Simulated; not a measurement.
**SiO2 with Sn replacing Si: gradients before and after relaxing the atoms**

Start: a supercell of SiO2 (space group Ima2) built from a COD entry (perhaps calculated rather than measured), with all atoms left at the host's positions.

```cif
data_structure
_symmetry_space_group_name_H-M 'P 1'
_symmetry_Int_Tables_number 1
_cell_length_a 6.9333
_cell_length_b 13.8666
_cell_length_c 6.9333
_cell_angle_alpha 85.080
_cell_angle_beta 109.956
_cell_angle_gamma 138.114
_cell_volume 402.99
loop_
_atom_site_label
_atom_site_type_symbol
_atom_site_fract_x
_atom_site_fract_y
_atom_site_fract_z
_atom_site_occupancy
Sn1 Sn 0.85660 0.30091 0.45843 1
Si2 Si 0.85660 0.80092 0.45843 1
Si3 Si 0.14340 0.19909 0.54157 1
Si4 Si 0.14340 0.69908 0.54157 1
Si5 Si 0.85660 0.44909 0.75477 1
Si6 Si 0.85660 0.94908 0.75477 1
Si7 Si 0.14340 0.05092 0.24523 1
Si8 Si 0.14340 0.55092 0.24523 1
O9 O 0.87536 0.38205 0.26992 1
O10 O 0.87536 0.88205 0.26992 1
O11 O 0.49418 0.30272 0.73008 1
O12 O 0.49418 0.80272 0.73008 1
O13 O 0.87536 0.05272 0.61126 1
O14 O 0.87536 0.55272 0.61126 1
O15 O 0.49418 0.13205 0.38874 1
O16 O 0.49418 0.63205 0.38874 1
O17 O 0.96610 0.39578 0.67453 1
O18 O 0.96610 0.89579 0.67453 1
O19 O 0.11704 0.14578 0.32547 1
O20 O 0.11704 0.64579 0.32547 1
O21 O 0.09431 0.29716 0.50000 1
O22 O 0.09431 0.79715 0.50000 1
O23 O 0.09431 0.04716 0.00000 1
O24 O 0.09431 0.54715 0.00000 1
```

Sites (sets of like atoms) are named by element and the number of their first atom in this list.

The numbers come from a DFT calculation (PBE, plane waves and PAW, scalar-relativistic, 420 eV cutoff, Γ-centred 4×2×3 k-points, Fermi–Dirac smearing 0.01 eV).

The largest force at the start is 19 eV/Å. Relaxing the ions at fixed cell moves them by 0.555 Å at most (atom 21, O) and 0.320 Å rms.

```csv
site,atom,moved (Å),first shell before,first shell after,V_zz before (10²¹ V/m²),η before
Sn,1,0.132,4 O at 1.61–1.62 Å,4 O at 1.93–1.96 Å,-3.01,0.87
Si3,3,0.208,4 O at 1.61–1.62 Å,4 O at 1.62–1.64 Å,-1.14,0.58
Si4,4,0.093,4 O at 1.61–1.62 Å,4 O at 1.59–1.63 Å,0.70,0.91
Si5,5,0.186,4 O at 1.61–1.62 Å,4 O at 1.61–1.63 Å,-0.68,0.41
O9,9,0.407,"1 Si at 1.62 Å, 1 Sn at 1.62 Å, angle 135°","1 Si at 1.62 Å, 1 Sn at 1.96 Å, angle 124°",7.67,0.31
O15,15,0.389,"1 Sn at 1.62 Å, 1 Si at 1.62 Å, angle 135°","1 Si at 1.63 Å, 1 Sn at 1.95 Å, angle 126°",7.67,0.32
O17,17,0.537,"1 Si at 1.62 Å, 1 Sn at 1.62 Å, angle 138°","1 Si at 1.63 Å, 1 Sn at 1.96 Å, angle 115°",7.72,0.24
O20,20,0.342,"2 Si at 1.62 Å, angle 138°","2 Si at 1.63 Å, angle 125°",8.81,0.29
O21,21,0.555,"1 Sn at 1.61 Å, 1 Si at 1.61 Å, angle 146°","1 Si at 1.62 Å, 1 Sn at 1.93 Å, angle 125°",8.37,0.16
O24,24,0.288,"2 Si at 1.61 Å, angle 146°","2 Si at 1.61 Å, angle 141°",9.46,0.16
```

Q: What are V_zz and η after the relaxation?

A: 

| site | atom | V_zz after | η after | change of V_zz |
| --- | --- | --- | --- | --- |
| Sn | 1 | 4.92 | 0.31 | – |
| Si3 | 3 | -0.70 | 0.64 | +0.44 |
| Si4 | 4 | -0.93 | 0.89 | – |
| Si5 | 5 | -1.27 | 0.44 | -0.59 |
| O9 | 9 | 9.68 | 0.54 | +2.01 |
| O15 | 15 | 10.22 | 0.53 | +2.55 |
| O17 | 17 | 9.35 | 0.78 | +1.63 |
| O20 | 20 | 7.81 | 0.50 | -1.00 |
| O21 | 21 | 9.79 | 0.63 | +1.42 |
| O24 | 24 | 8.63 | 0.25 | -0.83 |

The largest change of V_zz along a kept axis is on O15, from 7.67 to 10.22. The whole tensor moves most on O17, by 5.82 along its most changed direction. In per cent, |V_zz| changes by -38 to +86 on Si, -11 to +33 on O (all sites that start above 0.5, bar those whose gradient vanishes or changes sign or whose main axis turns by over 40°). Where |V_zz| stays above 0.1 and the axes keep their order, η moves most on O17, from 0.24 to 0.78. On Si3 V_xx and V_yy change places (or their axes turn by over 50°), so the two values of η hide a larger change. On Sn, Si4 the largest principal value lies along another axis in the second run, so the two V_zz can't be compared directly. The table leaves out 14 of the 24 sites, with |V_zz| up to 9.50; their tensors move by 2.94 at most along any direction. The statements above cover all sites. The host's own positions weren't relaxed first, so part of the change far from the defect can be the host's relaxation.

The defect repeats with the cell of 24 atoms, so it feels its images: sites between two images don't show the values beside a lone defect, and zeros or small values of η there can come from the images' arrangement. O and Si carry a gradient in the pure host already, so the values there aren't the defect's effect alone. Without spin–orbit coupling (the program notes it for Sn) the gradients can shift by some per cent, and by up to a factor of two, as the program warns.
Before: The cell keeps the host's lattice, where the PBE pressure is 20 GPa. The neighbours have not yet relaxed around the defect (largest force 19 eV/Å), so the values at and beside it are those of a strained start, not of the defect in a real crystal.

Time and hardware: of two timed runs behind this (inputs of 24 atoms), the shorter took 71 s of wall time and the longer 4.8 min, on one thread of Arm Neoverse V2. Launch command: `dft run input.yaml --threads 1 --pin off --max-ram 3072MiB --backend cpu --events-out ev --progress --plain --runs-dir out`. The machines were shared with other jobs. The program was a development build.
